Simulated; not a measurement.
Method: DFT PBE, scalar-relativistic, plane waves, PAW. All cells share a 420 eV cutoff and Γ-centred k meshes spaced at most about 0.3 Å⁻¹ (about 0.25 or finer for metals, 2π included). No spin polarisation in the final relaxations.

These are static total energies at zero pressure.

Two relaxed structures of SnClF:

1.

```
Sn Cl F
1.0
     4.99231    0.00000    0.00000
    -2.49616    4.32347    0.00000
     0.00000    0.00000    4.67779
Sn Cl F
1 1 1
Direct
  0.33333 0.66667 0.83966
  0.66667 0.33333 0.84876
  0.33333 0.66667 0.28284
```

2.

```
Sn Cl F
1.0
     3.95083    0.00000    0.00000
     0.00000    3.95083    0.00000
     0.00000    0.00000    5.32511
Sn Cl F
1 1 1
Cartesian
  0.0000 0.0000 2.6626
  1.9754 1.9754 2.6626
  1.9754 1.9754 0.0000
```

Task: Which would you expect to be lower, and how large is the difference?

Result: Cell 1 is lower, by 0.98 eV/atom. Cell 1 has space group P3m1 (No. 156), 33.7 Å³/atom and a gap of 2.63 eV on its mesh; cell 2 has space group P4/mmm (No. 123), 27.7 Å³/atom and no gap. Counting Cl or F atoms around Sn (for each partner element, those within 1.25 times its shortest distance or 1.15 times the sum of covalent radii, where it is the nearest in units of that sum or under 1.3; a plus sign parts groups by distance over the sum of covalent radii), cell 1 has Sn 1+3 and cell 2 has Sn 4. Both come from invented guesses. A third cell relaxed alike, in Pnma (a cell as deposited in COD), lies 146 meV/atom below the lower of the two.

No dispersion correction is applied, so the spacing and binding between layers, chains or molecules are poorly described (P3m1), and this can change margins and order among such cells. Kohn–Sham gaps at this level usually fall short of measured ones. Cells relaxed within their symmetry can be saddle points.

Run times: 3 of the runs behind this (PBE cell relaxation; inputs of 3 to 12 atoms) needed 57 s to 5.5 min of wall time each, on one thread of Arm Neoverse V1. Launch command: `dft run input.yaml --threads 1 --pin off --max-ram 2560MiB --backend cpu --events-out ev --progress --plain --runs-dir out`. The hosts were shared, and the program was a development build.
